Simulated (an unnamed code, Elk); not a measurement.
## What DFT gives for BeS (F-43m)

The conventional cell has a = 4.838 Å, b = 4.838 Å, c = 4.838 Å, α = 90.00°, β = 90.00°, γ = 90.00°. Around Be (atom 1) lie 4 S at 2.09 Å. S (atom 2) is surrounded by 4 Be at 2.09 Å.

The unnamed code runs use the cell relaxed by PAW under their functional, Elk runs the cell as listed.

(1) What are its gap and electron mass? (PBEsol, all-electron LAPW in the unnamed code, scalar-relativistic; a = 4.838 Å; k mesh 8×8×8, fixed occupations, basis error target 1 meV/atom)

(2) How far does TB-mBJ open the gap? (TB-mBJ, all-electron APW+lo in Elk 11.2.3 with local patches, scalar-relativistic; a = 4.850 Å; k mesh 16×16×16, Fermi-Dirac smearing of 0.027 eV, RKmax 7.5; semilocal: PBEsol on 16×16×16)

(3) How stiff is it? (PBEsol, all-electron LAPW in the unnamed code, scalar-relativistic; a = 4.838 Å; k mesh 8×8×8, strains of ±0.005, fixed occupations, basis error target 0.5 meV/atom)

(4) How does it vibrate? (PBEsol, all-electron LAPW in the unnamed code, scalar-relativistic; a = 4.838 Å; k mesh 8×8×8, fixed occupations, basis error target 1 meV/atom; q mesh 2×2×2)

(5) How does it screen a field? (PBEsol, PAW on the unnamed code's default frozen-core files (fitted under PBE), scalar-relativistic; a = 4.838 Å; k mesh 8×8×8, fixed occupations, cutoff 420 eV)

(6) How much do local fields and the kernel change ε∞?

Results:

(1) Kohn-Sham band edges (the gap between refined extrema, the direct gap on the fine mesh): gap = 2.91 eV, least direct gap = 5.57 eV, electron conductivity mass = 0.357 mₑ, ε∞ without local fields (PAW) = 5.89.

(2) Kohn-Sham gaps on a k mesh: semilocal gap = 2.93 eV, TB-mBJ gap = 4.14 eV, c = 1.22.

(3) Elastic moduli (Hill averages, relaxed ions; θ_D from sound speeds over directions): B = 96.9 GPa, G = 66.5 GPa, C11 = 160 GPa, C44 = 83.1 GPa, ν = 0.221, θ_D = 711 K.

(4) Harmonic phonons by finite displacements (no LO-TO term; negative means unstable): highest mode = 662 cm⁻¹, lowest at L = 160 cm⁻¹, lowest at X = 227 cm⁻¹, highest at Γ = 577 cm⁻¹.

(5) Dielectric response and Born charges by linear response (direction means): ε∞ = 5.38, largest |Z*| = 1.58 e, ε₀ = 7.2.

(6) From 5.89 (independent particles) to 5.38 (linear response), -9 %. The two sums use different k meshes, so a part of a few per cent can be the mesh's.

Limits of these numbers: semilocal gaps are low, and light masses and ε∞ follow the gap (band edges); an audit marked the listed cell as up to 0.3 per cent off later refinements (TB-mBJ); TB-mBJ has no energy functional, levels alone carry meaning (TB-mBJ); constants at zero field, no piezoelectric stiffening (moduli); frozen-core PAW files fitted under PBE, their cores solved anew for the functional of the run (field response); zone-boundary modes aren't tested (field response); semilocal gaps are low, so ε∞ comes out large.

Cost (wall time, on one thread of various Arm Neoverse and Intel Xeon processors): PBEsol band structure in the unnamed code (2 runs, 2 atoms), 21 to 23 s each; PBEsol elastic-constant run in the unnamed code (2 atoms), 56 s; PBEsol phonon run in the unnamed code (2 runs), 19 s to 3.8 min each. The hosts were shared, so the times are rough. The unnamed code was a development build.
